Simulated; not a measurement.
# Na2S (P6_3/mmc): how the settings move a single-point run

How sensitive is a single-point run of Na2S (P6_3/mmc) to its settings? A reference run comes first, then three runs with altered input.

Method: reference: DFT PBE, scalar-relativistic, plane waves, PAW.

1 further run of the same task is left out (it didn't finish). Runs told in other sessions of the task aren't counted.

## 1. The structure to begin with

It takes space group P6_3/mmc (No. 194, hexagonal). Conventional cell: a = 4.427 Å, b = 4.427 Å, c = 5.815 Å, α = 90.00°, β = 90.00°, γ = 120.00°. Na (site symmetry -3m) is surrounded by 8 Na at 2.91 to 2.94 Å and 6 S at 2.94 Å. Na (site symmetry -6m2) has 5 S at 2.56 to 2.91 Å in its first shell of neighbours. Around S (site symmetry -6m2) lie 11 Na at 2.56 to 2.94 Å.

Structure file:

```
Na S
1.0
     4.42690    0.00000    0.00000
    -2.21345    3.83381    0.00000
     0.00000    0.00000    5.81500
Na S
4 2
Cartesian
  0.0000 0.0000 0.0000
  0.0000 0.0000 2.9075
  0.0000 2.5559 4.3612
  2.2135 1.2779 1.4537
  0.0000 2.5559 1.4537
  2.2135 1.2779 4.3612
```

## 2. Baseline

File input.yaml:

```yaml
crystal:
  lattice:
    - [4.4269002259, 0.0, 0.0]
    - [-2.2134501129, 3.8338080556, 0.0]
    - [0.0, 0.0, 5.8149990796]
  atoms:
    - { symbol: Na, position: [0.0, 0.0, 0.0] }
    - { symbol: Na, position: [0.0, 0.0, 0.5] }
    - { symbol: Na, position: [0.3333333333, 0.6666666667, 0.75] }
    - { symbol: Na, position: [0.6666666667, 0.3333333333, 0.25] }
    - { symbol: S, position: [0.3333333333, 0.6666666667, 0.25] }
    - { symbol: S, position: [0.6666666667, 0.3333333333, 0.75] }
basis:
  ecutwfc: 420
  ecutrho_ratio: 4
kpoints:
  mp_grid: { grid: [6, 6, 4] }
hamiltonian:
  xc: pbe
scf:
  occupations: { method: gaussian, width: 0.05 }
output:
  forces: true
  stress: true
  eigenvalues: true
```

Run with:

```console
> dft run input.yaml --threads 4 --pin off --max-ram 8192MiB --backend cpu --events-out ev --progress --plain --runs-dir out
```

The main lines of its log:

```text
[...]
Basis set: ecut = 420 eV, 1969 PW (Γ), exchange–correlation on 60×60×80 points (8 copies of the dense FFT grid, shifted against one another)
[...]
k-points: 21 of 144
[...]
SCF iter   1: F=—  HF=-7754.983885 eV  |F-HF|=—  |Δ(HF+E_count)|=         —  Δρ=1.31e-3  dr2=3.34e-3  ethr=1.77e-3  ⟨swp⟩=6.3  Hψ=2557  notcnv=0
preconditioner: auto → Resta (q_TF=auto, 2.419 Å⁻¹)  ε∞=3.2  [insulator: Δε(μ)=2.449 eV  Ē_g=10.088 eV  σ=0.050 eV  W_gap=1.00  n_scr=22 (ndim 8)  ℏωp=15.0 eV  f_vac=0.000  D(μ)=0.00/eV (n_scr^D=0)  ε∞_Penn≈3.2]
SCF iter   2: F=—  HF=-7754.981640 eV  |F-HF|=—  |Δ(HF+E_count)|=   2.25e-3  Δρ=7.79e-4  dr2=1.14e-3  ethr=6.96e-6  ⟨swp⟩=2.0  Hψ=1143  notcnv=0
[...]
SCF iter   5: F=—  HF=-7754.981289 eV  |F-HF|=—  |Δ(HF+E_count)|=   1.33e-5  Δρ=5.86e-5  dr2=1.94e-6  ethr=5.03e-8  ⟨swp⟩=2.0  Hψ=1101  notcnv=0
SCF iter   6: F=-7754.981287 eV  HF=-7754.981287 eV  |F-HF|=2.66e-8  |Δ(HF+E_count)|=   1.14e-6  Δρ=9.36e-6  dr2=4.52e-8  ethr=2.08e-10  ⟨swp⟩=5.0  Hψ=2726  notcnv=0
[...]
SCF converged after 6 iterations
Free energy (F): -7754.981287 eV
[...]
E sigma→0 (E₀):  -7754.981287 eV
Fermi energy:    7.088736 eV
[...]
  P = ⅓ Tr σ = 10.6289 GPa (106.289 kbar)
[...]
```

Wall time 2 s (4 threads of Arm Neoverse V1, shared host); peak memory 0.38 GiB.

## 3. Changed: xc r2scan

File input.yaml:

```yaml
crystal:
  lattice:
    - [4.43868800472, -2.894457389473e-11, 0.0]
    - [-2.219344002335, 3.844016571575, 0.0]
    - [0.0, 0.0, 5.784154422476]
  atoms:
    - { symbol: Na, position: [6.778958874812e-35, 7.500428715696e-35, 0.0] }
    - { symbol: Na, position: [6.419669567134e-35, 6.872485846476e-35, 0.5] }
    - { symbol: Na, position: [0.3333333333333, 0.6666666666667, 0.75] }
    - { symbol: Na, position: [0.6666666666667, 0.3333333333333, 0.25] }
    - { symbol: S, position: [0.3333333333333, 0.6666666666667, 0.25] }
    - { symbol: S, position: [0.6666666666667, 0.3333333333333, 0.75] }
basis:
  ecutwfc: 420
  ecutrho_ratio: 4
kpoints:
  mp_grid: { grid: [6, 6, 4] }
hamiltonian:
  xc: r2scan
scf:
  occupations: { method: gaussian, width: 0.05 }
output:
  forces: true
  stress: true
```

Run with:

```console
> dft run input.yaml --threads 4 --pin off --max-ram 8192MiB --backend cpu --events-out ev --progress --plain --runs-dir out
```

What it wrote, cut to the lines that bear on the results:

```text
Warning: basis.ecutwfc = 420 eV is below the records' recommended 500 eV, and the density's cutoff is lower with it unless basis.ecutrho_ratio is high enough to keep the records' density cutoff: compare with a run at a higher cutoff
Warning: basis.ecutrho_ratio = 4 (ecutrho = 1680 eV) is below the records' recommended 2000 eV
Warning: RAYON_NUM_THREADS=4 ignored (pool sized by the plan → 4); use --threads N
[...]
Pseudopotentials: kind: paw
Pseudopotential: Na, paw, valence charge 9, recommended cutoff 500 eV (meta_gga), Na.paw
Pseudopotential: S, paw, valence charge 6, recommended cutoff 500 eV (meta_gga), S.paw
Functional definition: r2SCAN
[...]
Crystal: 6 atoms, lattice volume = 98.692 Å³
Basis set: ecut = 420 eV, 1945 PW (Γ), exchange–correlation on 120×120×160 points (64 copies of the dense FFT grid, shifted against one another)
Bands: 30, of which v1, the nominal top of the filled ones, is band 24 counted from 1 (23 counted from 0)
Symmetry: 24 space group operations
Space group: P63/mmc (ITA 194), of the structure as read, at distance tolerance 4.6e-5 Å
k-points: 21 of 144
[...]
SCF iter   1: F=—  HF=-7772.550274 eV  |F-HF|=—  |Δ(HF+E_count)|=         —  Δρ=8.51e-3  dr2=3.23e-2  dr2_τ=1.28e-2  ethr=1.77e-3  ⟨swp⟩=6.3  Hψ=2650  notcnv=0
[...]
SCF iter   6: F=-7772.616567 eV  HF=-7772.616567 eV  |F-HF|=3.73e-10  |Δ(HF+E_count)|=   2.55e-7  Δρ=4.03e-6  dr2=1.83e-8  dr2_τ=4.78e-10  ethr=2.08e-10  ⟨swp⟩=4.0  Hψ=1995  notcnv=0
[...]
SCF converged after 6 iterations
Free energy (F): -7772.616567 eV
[...]
E sigma→0 (E₀):  -7772.616567 eV
Fermi energy:    7.195494 eV
[...]
--- Forces (eV/Å), atoms counted from 1 ---
  atom   1  Na    -0.00000000    -0.00000000    -0.00000000
  atom   2  Na    -0.00000000    -0.00000000     0.00000000
  atom   3  Na     0.00000000    -0.00000000     0.00000000
  atom   4  Na    -0.00000000     0.00000000     0.00000000
  atom   5  S      0.00000000     0.00000000     0.00000000
  atom   6  S      0.00000000    -0.00000000     0.00000000
[...]
--- Stress (GPa, compression-positive) ---
        9.208764       0.000000       0.000000
        0.000000       9.208764       0.000000
        0.000000       0.000000       9.433826
  P = ⅓ Tr σ = 9.2838 GPa (92.838 kbar)
```

It took 2.1 s on 4 threads of Arm Neoverse V1, shared host; peak memory 0.52 GiB.

After a change of functional the difference of the totals has no physical meaning; the pressure goes from 10.6 to 9.3 GPa and the gap on the mesh goes from 2.48 to 3.20 eV. The cell changed too. The cutoff is under what these potentials recommend, as the log warns, so basis error is mixed in.

## 4. Changed: ecutrho_ratio 6

File input.yaml:

```yaml
crystal:
  lattice:
    - [4.43868800472, -2.894457389473e-11, 0.0]
    - [-2.219344002335, 3.844016571575, 0.0]
    - [0.0, 0.0, 5.784154422476]
  atoms:
    - { symbol: Na, position: [6.778958874812e-35, 7.500428715696e-35, 0.0] }
    - { symbol: Na, position: [6.419669567134e-35, 6.872485846476e-35, 0.5] }
    - { symbol: Na, position: [0.3333333333333, 0.6666666666667, 0.75] }
    - { symbol: Na, position: [0.6666666666667, 0.3333333333333, 0.25] }
    - { symbol: S, position: [0.3333333333333, 0.6666666666667, 0.25] }
    - { symbol: S, position: [0.6666666666667, 0.3333333333333, 0.75] }
basis:
  ecutwfc: 420
  ecutrho_ratio: 6
kpoints:
  mp_grid: { grid: [6, 6, 4] }
hamiltonian:
  xc: pbe
scf:
  occupations: { method: gaussian, width: 0.05 }
output:
  forces: true
  stress: true
```

Run with:

```console
> dft run input.yaml --threads 4 --pin off --max-ram 8192MiB --backend cpu --events-out ev --progress --plain --runs-dir out
```

What it wrote, cut to the lines that bear on the results:

```text
Warning: RAYON_NUM_THREADS=4 ignored (pool sized by the plan → 4); use --threads N
[...]
[... 1 set-up line as earlier in the session ...]
Pseudopotential: Na, paw, valence charge 9, recommended cutoff 420 eV (normal), Na.paw
Pseudopotential: S, paw, valence charge 6, recommended cutoff 420 eV (normal), S.paw
Functional definition: PBE
[...]
Crystal: 6 atoms, lattice volume = 98.692 Å³
Basis set: ecut = 420 eV, 1945 PW (Γ), exchange–correlation on 80×80×96 points (8 copies of the dense FFT grid, shifted against one another)
Bands: 30, of which v1, the nominal top of the filled ones, is band 24 counted from 1 (23 counted from 0)
[... 2 set-up lines as earlier in the session ...]
k-points: 21 of 144
[...]
SCF iter   1: F=—  HF=-7754.984851 eV  |F-HF|=—  |Δ(HF+E_count)|=         —  Δρ=1.32e-3  dr2=3.42e-3  ethr=1.77e-3  ⟨swp⟩=6.4  Hψ=2545  notcnv=0
[...]
SCF iter   6: F=-7754.982305 eV  HF=-7754.982305 eV  |F-HF|=1.42e-8  |Δ(HF+E_count)|=   1.54e-6  Δρ=7.05e-6  dr2=3.16e-8  ethr=2.08e-10  ⟨swp⟩=3.0  Hψ=2436  notcnv=0
[...]
SCF converged after 6 iterations
Free energy (F): -7754.982305 eV
[...]
E sigma→0 (E₀):  -7754.982305 eV
Fermi energy:    7.085921 eV
[...]
--- Forces (eV/Å), atoms counted from 1 ---
  atom   1  Na    -0.00000000     0.00000000    -0.00000000
  atom   2  Na     0.00000000     0.00000000     0.00000000
  atom   3  Na     0.00000000    -0.00000000     0.00000000
  atom   4  Na    -0.00000000     0.00000000     0.00000000
  atom   5  S     -0.00000000     0.00000000     0.00000000
  atom   6  S      0.00000000    -0.00000000     0.00000000
[...]
--- Stress (GPa, compression-positive) ---
       10.519426       0.000000       0.000000
        0.000000      10.519426       0.000000
        0.000000       0.000000      10.522176
  P = ⅓ Tr σ = 10.5203 GPa (105.203 kbar)
```

Run time: 1.1 s. Hardware: 4 threads of Arm Neoverse V1, shared host; peak memory 0.42 GiB.

Changing the numerical grids and cell moves the energy by -0.2 meV/atom, and the gap on the mesh goes from 2.48 to 2.46 eV.

## 5. Changed: n_extra_bands 8, spin_polarized true

File input.yaml:

```yaml
crystal:
  lattice:
    - [4.43868800472, -2.894457389473e-11, 0.0]
    - [-2.219344002335, 3.844016571575, 0.0]
    - [0.0, 0.0, 5.784154422476]
  atoms:
    - { symbol: Na, position: [6.778958874812e-35, 7.500428715696e-35, 0.0] }
    - { symbol: Na, position: [6.419669567134e-35, 6.872485846476e-35, 0.5] }
    - { symbol: Na, position: [0.3333333333333, 0.6666666666667, 0.75] }
    - { symbol: Na, position: [0.6666666666667, 0.3333333333333, 0.25] }
    - { symbol: S, position: [0.3333333333333, 0.6666666666667, 0.25] }
    - { symbol: S, position: [0.6666666666667, 0.3333333333333, 0.75] }
basis:
  ecutwfc: 420
  ecutrho_ratio: 4
kpoints:
  mp_grid: { grid: [6, 6, 4] }
hamiltonian:
  xc: pbe
scf:
  occupations: { method: gaussian, width: 0.05 }
  n_extra_bands: 8
output:
  forces: true
  stress: true
magnetization:
  spin_polarized: true
```

Run with:

```console
> dft run input.yaml --threads 4 --pin off --max-ram 8192MiB --backend cpu --events-out ev --progress --plain --runs-dir out
```

What it wrote, cut to the lines that bear on the results:

```text
Warning: RAYON_NUM_THREADS=4 ignored (pool sized by the plan → 4); use --threads N
scf.n_extra_bands = 8 over 24 filled bands (N_el = 48.0): the run solves 32 bands
[...]
[... 4 set-up lines as earlier in the session ...]
[...]
Crystal: 6 atoms, lattice volume = 98.692 Å³
Basis set: ecut = 420 eV, 1945 PW (Γ), exchange–correlation on 60×60×80 points (8 copies of the dense FFT grid, shifted against one another)
Bands: 32, of which v1, the nominal top of the filled ones, is band 24 counted from 1 (23 counted from 0)
[... 2 set-up lines as earlier in the session ...]
k-points: 21 of 144
[...]
SCF converged after 9 iterations
Magnetization: 0.0000 μB (24.0000 up, 24.0000 down)
Absolute magnetization: 0.0000 μB (∫|ρ↑−ρ↓|)
Spin contamination: 0.0000 ħ² per cell (⟨S²⟩ above its minimum at these occupations)
Per-site moments (μB) at R_I (Å): [(0.0, 1.192981849635675), (0.0, 1.192981849635675), (0.0, 1.05710455717918), (0.0, 1.05710455717918), (0.0, 1.05710455717918), (0.0, 1.05710455717918)]
Free energy (F): -7754.982324 eV
[...]
E sigma→0 (E₀):  -7754.982324 eV
Fermi energy:    7.086048 eV
[...]
--- Forces (eV/Å), atoms counted from 1 ---
  atom   1  Na    -0.00000000     0.00000000    -0.00000000
  atom   2  Na    -0.00000000     0.00000000     0.00000000
  atom   3  Na     0.00000000    -0.00000000     0.00000000
  atom   4  Na    -0.00000000     0.00000000     0.00000000
  atom   5  S     -0.00000000     0.00000000     0.00000000
  atom   6  S      0.00000000    -0.00000000     0.00000000
[...]
--- Stress (GPa, compression-positive) ---
       10.519801       0.000000       0.000000
        0.000000      10.519801       0.000000
        0.000000       0.000000      10.522574
  P = ⅓ Tr σ = 10.5207 GPa (105.207 kbar)
```

Wall time 1.6 s (4 threads of Arm Neoverse V1, shared host); peak memory 0.42 GiB.

Changing the band count, spin polarisation and cell moves the energy by -0.2 meV/atom, and the gap on the mesh goes from 2.48 to 2.46 eV. The moments died out, so spin adds nothing to this shift.

## 6. Side by side

```
                                    run     ending               energy change  pressure (GPa)  gap (eV)  force (eV/Å)  cycles   time
                              reference  converged                           0            10.6      2.48          0.00       6    2 s
                           1: xc r2scan  converged              not comparable             9.3      3.20          0.00       6  2.1 s
                     2: ecutrho_ratio 6  converged  -0.2 meV/atom (other cell)            10.5      2.46          0.00       6  1.1 s
3: n_extra_bands 8, spin_polarized true  converged  -0.2 meV/atom (other cell)            10.5      2.46          0.00       9  1.6 s
```

Residual by cycle in the longest SCF loop of each run; runs are numbered as in the table. The quantity is the density residual dr2, in eV.

```
cycle  reference    run 1    run 2   run 3
    1    0.00334   0.0323  0.00342   0.966
    2    0.00114  0.00447  0.00116   0.966
    3     1.3e-4   6.8e-4   1.3e-4   0.401
    4     2.4e-5   1.2e-5   2.4e-5   0.184
    5     1.9e-6   4.4e-7   2.3e-6  0.0086
    6     4.5e-8   1.8e-8   3.2e-8  2.2e-4
    7          -        -        -  7.3e-6
    8          -        -        -  5.9e-7
    9          -        -        -  6.9e-8
```

Run 1 ran under the cutoff that the potentials recommend, as the log warns, so basis error is mixed into its values.

These are semilocal Kohn-Sham gaps, which aren't the measured quantity. Such gaps usually fall short of the measured ones.
